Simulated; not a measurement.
# ZrSeS (P3m1): a series of runs

Runs on ZrSeS. Level: PBE. Tasks: single point.

All numbers are computed with an electronic-structure code; they aren't measurements. Logs are shortened: lines on timing, memory, paths and dates and some standing lists are left out, and cuts for length are marked.

## Step 1: The crystal as given

Symmetry: P3m1, No. 156, trigonal system. The conventional cell has a = 3.750 Å, b = 3.750 Å, c = 6.235 Å, α = 90.00°, β = 90.00°, γ = 120.00°. Around Zr (site symmetry 3m) lie 3 S at 2.57 Å and 3 Se at 2.70 Å. Around Se (site symmetry 3m) lie 3 Zr at 2.70 Å. S (site symmetry 3m) is surrounded by 3 Zr at 2.57 Å.

The cell comes from a database or a generator and needn't be the stable form of this composition.

## Step 2: Single point, PBE, 23.79 Å³/atom (volume scaled by 0.94)

Input file input.yaml:

```yaml
crystal:
  lattice:
    - [3.673471255, 0.0, 0.0]
    - [-1.8367356275, 3.1813194269, 0.0]
    - [0.0, 0.0, 6.1075439383]
  atoms:
    - { symbol: Zr, position: [0.0, 0.0, 0.01250955] }
    - { symbol: Se, position: [0.6666666667, 0.3333333333, 0.75337843] }
    - { symbol: S, position: [0.3333333333, 0.6666666667, 0.23411203] }
kpoints:
  mp_grid: { grid: [8, 8, 5] }
scf:
  occupations: { method: fermi_dirac, width: 0.05 }
hamiltonian:
  xc: pbe
  pseudopotentials: { kind: all_electron, lapw: { basis_error: 0.001 } }
output:
  forces: true
  stress: true
  eigenvalues: true
```

Potentials or basis: all-electron LAPW, scalar-relativistic.

Command:

```console
$ dft run input.yaml --threads 2 --pin off --max-ram 6144MiB --backend cpu --events-out ev --progress --plain --runs-dir out
```

The log of the run:

```text
Warning: RAYON_NUM_THREADS=2 ignored (pool sized by the plan → 2); use --threads N
LAPW: plane waves up to 7.988 Å⁻¹, error target 1.0e-3 eV per atom; small_component_spin mean_spin; S in spheres of 1.187 Å, 14 of its electrons in bands, Dirac shells []; Se in spheres of 1.317 Å, 24 of its electrons in bands, Dirac shells []; Zr in spheres of 1.329 Å, 30 of its electrons in bands, Dirac shells [] (how accurate: hamiltonian.pseudopotentials.lapw.basis_error, Limitations)
Engine: dft, aarch64-unknown-linux-gnu
Pseudopotentials: kind: all_electron
Pseudopotential: Zr, LAPW, valence charge 30, lapw/all_electron/scalar/gaussian/Zr, Koelling and Harmon's equation, gaussian nucleus
Pseudopotential: Se, LAPW, valence charge 24, lapw/all_electron/scalar/gaussian/Se, Koelling and Harmon's equation, gaussian nucleus
Pseudopotential: S, LAPW, valence charge 14, lapw/all_electron/scalar/gaussian/S, Koelling and Harmon's equation, gaussian nucleus
Functional definition: PBE
  parameter kappa = 0.804
  parameter beta = 0.06672455060314922
  exchange = pbe_x(kappa = kappa, mu = beta*pi^2/3)
  correlation = pbe_c(beta = beta)
Crystal: 3 atoms, lattice volume = 71.376 Å³
Basis set: ecut = 243.11214839652422 eV, 627 PW (Γ), exchange–correlation at level 2
Bands: 41, of which v1, the nominal top of the filled ones, is band 34 counted from 1 (33 counted from 0)
Symmetry: 6 space group operations
Space group: P3m1 (ITA 156), of the structure as read, at distance tolerance 4.1e-5 Å
k-points: 40 of 320 (time reversal used)
Non-local potential: Zr, projectors of the file, none
Non-local potential: Se, projectors of the file, none
Non-local potential: S, projectors of the file, none
Initial density: superposition of atomic densities (chi_scale 0.1, normalization cell, long waves kept (reshape's long-wave potential 0.15 eV rms))
Initial wavefunctions: plane waves of lowest kinetic energy (no species holds an atomic orbital)
Functional: x = pbe(κ = 0.804, μ = 0.2195149727645171), c = pbe(β = 0.06672455060314922)
iter 1 solved again at ethr=2.54e-3 eV; its pass at ethr=1.00e-1 eV (dr2=1.73e0 eV) is discarded
SCF iter   1: F=—  HF=-174920.334743 eV  |F-HF|=—  |Δ(HF+E_count)|=         —  Δρ=3.99e-2  dr2=1.73e0  ethr=2.54e-3  ⟨swp⟩=2.0  Hψ=10642  notcnv=0
preconditioner: auto → Resta (q_TF=auto, 2.706 Å⁻¹)  ε∞=4.1  [insulator: Δε(μ)=1.221 eV  Ē_g=9.970 eV  σ=0.050 eV  W_gap=1.00  n_scr=22 (ndim 8)  ℏωp=17.6 eV  f_vac=0.156  D(μ)=0.00/eV (n_scr^D=0)  ε∞_Penn≈4.1]
SCF iter   2: F=—  HF=-174919.792944 eV  |F-HF|=—  |Δ(HF+E_count)|=   5.42e-1  Δρ=1.70e-2  dr2=4.28e-1  ethr=2.54e-3  ⟨swp⟩=2.0  Hψ=5160  notcnv=0
SCF iter   3: F=—  HF=-174919.742692 eV  |F-HF|=—  |Δ(HF+E_count)|=   5.03e-2  Δρ=1.04e-2  dr2=1.22e-1  ethr=6.29e-4  ⟨swp⟩=2.4  Hψ=5193  notcnv=0
iter 4 solved again at ethr=1.26e-5 eV; its pass at ethr=1.79e-4 eV (dr2=8.56e-3 eV) is discarded
SCF iter   4: F=—  HF=-174919.731753 eV  |F-HF|=—  |Δ(HF+E_count)|=         —  Δρ=2.51e-3  dr2=8.55e-3  ethr=1.26e-5  ⟨swp⟩=2.0  Hψ=8496  notcnv=0
the basis was enlarged: its passes take 262.7 KiB over the memory plan, 2 of 2 planned eigensolver slots
SCF iter   5: F=—  HF=-174919.735581 eV  |F-HF|=—  |Δ(HF+E_count)|=   3.83e-3  Δρ=8.95e-4  dr2=1.23e-3  ethr=1.26e-5  ⟨swp⟩=2.1  Hψ=4996  notcnv=0
SCF iter   6: F=—  HF=-174919.735693 eV  |F-HF|=—  |Δ(HF+E_count)|=   1.12e-4  Δρ=4.22e-4  dr2=1.63e-4  ethr=1.82e-6  ⟨swp⟩=2.1  Hψ=4930  notcnv=0
SCF iter   7: F=—  HF=-174919.735961 eV  |F-HF|=—  |Δ(HF+E_count)|=   2.67e-4  Δρ=1.29e-4  dr2=2.22e-5  ethr=2.40e-7  ⟨swp⟩=3.0  Hψ=5140  notcnv=0
SCF iter   8: F=—  HF=-174919.736006 eV  |F-HF|=—  |Δ(HF+E_count)|=   4.54e-5  Δρ=4.05e-5  dr2=1.96e-6  ethr=3.27e-8  ⟨swp⟩=3.0  Hψ=5208  notcnv=0
SCF iter   9: F=—  HF=-174919.736010 eV  |F-HF|=—  |Δ(HF+E_count)|=   3.38e-6  Δρ=1.40e-5  dr2=2.17e-7  ethr=2.88e-9  ⟨swp⟩=3.0  Hψ=5182  notcnv=0
SCF iter  10: F=-174919.736010 eV  HF=-174919.736010 eV  |F-HF|=5.74e-8  |Δ(HF+E_count)|=   5.24e-7  Δρ=5.55e-6  dr2=3.83e-8  ethr=3.20e-10  ⟨swp⟩=3.0  Hψ=5190  notcnv=0
SCF 1 converged in 10 iterations: F = -174919.736010 eV  dr2 = 3.83e-8
SCF converged after 10 iterations
Free energy (F): -174919.736010 eV
Harris-Foulkes:  -174919.736010 eV  (|F-HF|=5.74e-8)
Internal energy: -174919.735953 eV  (E = F + TS)
E sigma→0 (E₀):  -174919.735981 eV
Entropy (-TS):   -0.000057 eV (-0.019 meV/atom)
Fermi energy:    9.544172 eV
--- Per-component energies (eV) ---
  E_band       = -7141.456100
  E_kinetic    = 179764.490807
  E_xc         = -6206.374222
  E_electrostatic = -348477.852538  (all electrons and nuclei)
  E_smearing   = -0.000057  (= −TS)
  E_closure    = 0.000000  (closes the sum)
  E_atoms      = -174900.565989  (free atoms, spherical and without spin; not in F)
  Σ components = -174919.736010   (vs F -174919.736010, Δ=0.00e0)
  Basis errors (estimates in eV, not in F): energy 3.6e-4 per atom: plane waves 3.1e-4 (1.8e-4 summed), levels above the bands 5.4e-69, relativity 6.9e-8, radial functions 4.7e-5, core shells 3.4e-10; eigenvalues (radial functions only) 1.2e-6; not estimated: angular momenta, meshes, grids; target (lapw.basis_error) 1.0e-3; muffin-tin radii S 1.187 Å, Se 1.317 Å, Zr 1.329 Å
--- Forces (eV/Å), atoms counted from 1 ---
  atom   1  Zr    -0.00000000     0.00000000     0.13220249
  atom   2  Se     0.00000000     0.00000000    -0.88083364
  atom   3  S      0.00000000    -0.00000000     0.74864036
  max |Σ_I F_I| component: 9.21e-6 eV/Å
--- Stress (GPa, compression-positive) ---
        6.166139       0.000000       0.000000
        0.000000       6.166139      -0.000000
        0.000000      -0.000000       6.470502
  P = ⅓ Tr σ = 6.2676 GPa (62.676 kbar)
--- Band table (eV; the first three rows and the last of 40) ---
  k-point 0: bands = ["-389.9020", "-302.7839", "-302.7839", "-302.7809", "-197.7069", "-195.6248", "-159.9525", "-159.9525", "-159.9511", "-159.9329", "-159.9329", "-140.3974", "-140.3890", "-140.3890", "-137.1773", "-137.1773", "-137.1694", "-39.8803", "-37.4027", "-37.4027", "-37.3944", "-37.3944", "-37.3899", "-17.9852", "-17.8310", "-17.8310", "-3.9717", "-2.5446", "4.4855", "6.1300", "6.1300", "8.9887", "9.2463", "9.2463", "10.4891", "10.4891", "11.2507", "14.1024", "14.1024", "14.5024", "14.9430"]
  k-point 1: bands = ["-389.9020", "-302.7839", "-302.7839", "-302.7809", "-197.7069", "-195.6248", "-159.9525", "-159.9525", "-159.9511", "-159.9329", "-159.9329", "-140.3974", "-140.3890", "-140.3890", "-137.1773", "-137.1773", "-137.1694", "-39.8803", "-37.4027", "-37.4027", "-37.3944", "-37.3944", "-37.3899", "-17.9853", "-17.8310", "-17.8310", "-3.9104", "-2.6449", "4.7426", "6.1392", "6.1392", "8.3950", "9.2064", "9.2064", "10.4806", "10.4806", "11.4709", "14.2132", "14.2132", "14.7128", "15.3346"]
  k-point 2: bands = ["-389.9020", "-302.7839", "-302.7839", "-302.7809", "-197.7069", "-195.6248", "-159.9525", "-159.9525", "-159.9511", "-159.9329", "-159.9329", "-140.3974", "-140.3890", "-140.3890", "-137.1773", "-137.1773", "-137.1694", "-39.8803", "-37.4027", "-37.4027", "-37.3944", "-37.3944", "-37.3899", "-17.9855", "-17.8309", "-17.8309", "-3.7880", "-2.8282", "5.3109", "6.1541", "6.1541", "7.4494", "9.1434", "9.1434", "10.4664", "10.4664", "11.6576", "14.4025", "14.4025", "15.0072", "16.3142"]
  k-point 39: bands = ["-389.9020", "-302.7839", "-302.7839", "-302.7809", "-197.7069", "-195.6248", "-159.9525", "-159.9525", "-159.9511", "-159.9329", "-159.9329", "-140.3974", "-140.3890", "-140.3890", "-137.1773", "-137.1773", "-137.1694", "-39.8605", "-37.4022", "-37.4006", "-37.3944", "-37.3940", "-37.3893", "-18.0529", "-17.9766", "-17.9139", "-2.7776", "-2.5225", "5.0617", "5.4598", "6.1104", "6.8485", "7.0807", "7.4948", "10.9998", "11.8650", "12.0900", "14.0448", "15.0087", "16.5256", "17.3274"]
```

Run time: 31 s. Hardware: 2 threads of Arm Neoverse V1, shared host; peak memory 0.41 GiB.

Results:

| Quantity | Value |
| --- | --- |
| Free energy | -174919.7360 eV |
| Pressure | 6.3 GPa |
| Largest force | 0.881 eV/Å |
| Band gap on the k mesh | 0.63 eV, indirect (least direct gap 1.24 eV) |

Caveat: an odd mesh through Γ misses points on the zone boundary, where band edges often lie; this functional lacks dispersion, which binds the layers, so the pressure and a relaxed spacing across them are unreliable.

## Step 3: Single point, PBE, 24.30 Å³/atom (volume scaled by 0.96)

input.yaml, as its differences from that of step 2:

```diff
@@ -2,5 +2,5 @@
   lattice:
-    - [3.673471255, 0.0, 0.0]
-    - [-1.8367356275, 3.1813194269, 0.0]
-    - [0.0, 0.0, 6.1075439383]
+    - [3.6993416233, 0.0, 0.0]
+    - [-1.8496708116, 3.203723823, 0.0]
+    - [0.0, 0.0, 6.1505562282]
   atoms:
```

Potentials or basis: all-electron LAPW, scalar-relativistic.

Command:

```console
$ dft run input.yaml --threads 2 --pin off --max-ram 6144MiB --backend cpu --events-out ev --progress --plain --runs-dir out
```

It took 31 s on 2 threads of Arm Neoverse V1, shared host; peak memory 0.42 GiB.

It converged, with:

| Item | Value |
| --- | --- |
| Free energy | -174919.7852 eV |
| Pressure | 4.2 GPa |
| Largest force | 0.612 eV/Å |
| Band gap on the k mesh | 0.66 eV, indirect (least direct gap 1.25 eV) |

Caveat: an odd mesh through Γ misses points on the zone boundary, where band edges often lie; this functional lacks dispersion, which binds the layers, so the pressure and a relaxed spacing across them are unreliable.

## Step 4: Single point, PBE, 24.80 Å³/atom (volume scaled by 0.98)

input.yaml, as its differences from that of step 3:

```diff
@@ -2,5 +2,5 @@
   lattice:
-    - [3.6993416233, 0.0, 0.0]
-    - [-1.8496708116, 3.203723823, 0.0]
-    - [0.0, 0.0, 6.1505562282]
+    - [3.7248551304, 0.0, 0.0]
+    - [-1.8624275651, 3.2258191683, 0.0]
+    - [0.0, 0.0, 6.1929751978]
   atoms:
```

Command:

```console
$ dft run input.yaml --threads 2 --pin off --max-ram 6144MiB --backend cpu --events-out ev --progress --plain --runs-dir out
```

It took 31 s on 2 threads of Arm Neoverse V1, shared host; peak memory 0.42 GiB.

Results (log left out):

- Free energy: -174919.8154 eV
- Pressure: 2.2 GPa
- Largest force: 0.363 eV/Å
- Band gap on the k mesh: 0.68 eV, indirect (least direct gap 1.26 eV)

Caveat: an odd mesh through Γ misses points on the zone boundary, where band edges often lie; this functional lacks dispersion, which binds the layers, so the pressure and a relaxed spacing across them are unreliable.

## Step 5: Single point, PBE, 25.31 Å³/atom

input.yaml, as its differences from that of step 4:

```diff
@@ -2,5 +2,5 @@
   lattice:
-    - [3.7248551304, 0.0, 0.0]
-    - [-1.8624275651, 3.2258191683, 0.0]
-    - [0.0, 0.0, 6.1929751978]
+    - [3.7500238339, 0.0, 0.0]
+    - [-1.8750119169, 3.2476159049, 0.0]
+    - [0.0, 0.0, 6.2348208942]
   atoms:
```

Command:

```console
$ dft run input.yaml --threads 2 --pin off --max-ram 6144MiB --backend cpu --events-out ev --progress --plain --runs-dir out
```

It took 29 s on 2 threads of Arm Neoverse V1, shared host; peak memory 0.41 GiB.

The run converged. Its results:

| Item | Value |
| --- | --- |
| Free energy | -174919.8283 eV |
| Pressure | 0.5 GPa |
| Largest force | 0.131 eV/Å |
| Band gap on the k mesh | 0.71 eV, indirect (least direct gap 1.27 eV) |

Caveat: an odd mesh through Γ misses points on the zone boundary, where band edges often lie; this functional lacks dispersion, which binds the layers, so the pressure and a relaxed spacing across them are unreliable.

## Step 6: Single point, PBE, 25.82 Å³/atom (volume scaled by 1.02)

input.yaml, as its differences from that of step 5:

```diff
@@ -2,5 +2,5 @@
   lattice:
-    - [3.7500238339, 0.0, 0.0]
-    - [-1.8750119169, 3.2476159049, 0.0]
-    - [0.0, 0.0, 6.2348208942]
+    - [3.7748591526, 0.0, 0.0]
+    - [-1.8874295762, 3.2691239218, 0.0]
+    - [0.0, 0.0, 6.2761123021]
   atoms:
```

Potentials or basis: all-electron LAPW, scalar-relativistic.

Command:

```console
$ dft run input.yaml --threads 2 --pin off --max-ram 6144MiB --backend cpu --events-out ev --progress --plain --runs-dir out
```

It took 29 s on 2 threads of Arm Neoverse V1, shared host; peak memory 0.41 GiB.

It converged, with:

```yaml
Free_energy: -174919.8258 eV
Pressure: -1.0 GPa
Largest_force: 0.183 eV/Å
Band_gap_on_the_k_mesh: 0.73 eV, indirect (least direct gap 1.27 eV)
```

Caveat: an odd mesh through Γ misses points on the zone boundary, where band edges often lie; this functional lacks dispersion, which binds the layers, so the pressure and a relaxed spacing across them are unreliable.

## Step 7: Single point, PBE, 26.32 Å³/atom (volume scaled by 1.04)

input.yaml, as its differences from that of step 6:

```diff
@@ -2,5 +2,5 @@
   lattice:
-    - [3.7748591526, 0.0, 0.0]
-    - [-1.8874295762, 3.2691239218, 0.0]
-    - [0.0, 0.0, 6.2761123021]
+    - [3.7993719119, 0.0, 0.0]
+    - [-1.8996859559, 3.290352594, 0.0]
+    - [0.0, 0.0, 6.3168674201]
   atoms:
```

Command:

```console
$ dft run input.yaml --threads 2 --pin off --max-ram 6144MiB --backend cpu --events-out ev --progress --plain --runs-dir out
```

It took 29 s on 2 threads of Arm Neoverse V1, shared host; peak memory 0.41 GiB.

The run converged. Its results:

```
Free energy            : -174919.8091 eV
Pressure               : -2.4 GPa
Largest force          : 0.377 eV/Å
Band gap on the k mesh : 0.75 eV, indirect (least direct gap 1.28 eV)
```

Caveat: an odd mesh through Γ misses points on the zone boundary, where band edges often lie; this functional lacks dispersion, which binds the layers, so the pressure and a relaxed spacing across them are unreliable.

## Step 8: Single point, PBE, 26.83 Å³/atom (volume scaled by 1.06)

input.yaml, as its differences from that of step 7:

```diff
@@ -2,5 +2,5 @@
   lattice:
-    - [3.7993719119, 0.0, 0.0]
-    - [-1.8996859559, 3.290352594, 0.0]
-    - [0.0, 0.0, 6.3168674201]
+    - [3.8235723854, 0.0, 0.0]
+    - [-1.9117861927, 3.3113108189, 0.0]
+    - [0.0, 0.0, 6.3571033292]
   atoms:
```

Command:

```console
$ dft run input.yaml --threads 2 --pin off --max-ram 6144MiB --backend cpu --events-out ev --progress --plain --runs-dir out
```

Run time: 29 s. Hardware: 2 threads of Arm Neoverse V1, shared host; peak memory 0.41 GiB.

It converged, with:

```yaml
Free_energy: -174919.7798 eV
Pressure: -3.7 GPa
Largest_force: 0.557 eV/Å
Band_gap_on_the_k_mesh: 0.77 eV, indirect (least direct gap 1.28 eV)
```

Caveat: an odd mesh through Γ misses points on the zone boundary, where band edges often lie; this functional lacks dispersion, which binds the layers, so the pressure and a relaxed spacing across them are unreliable.
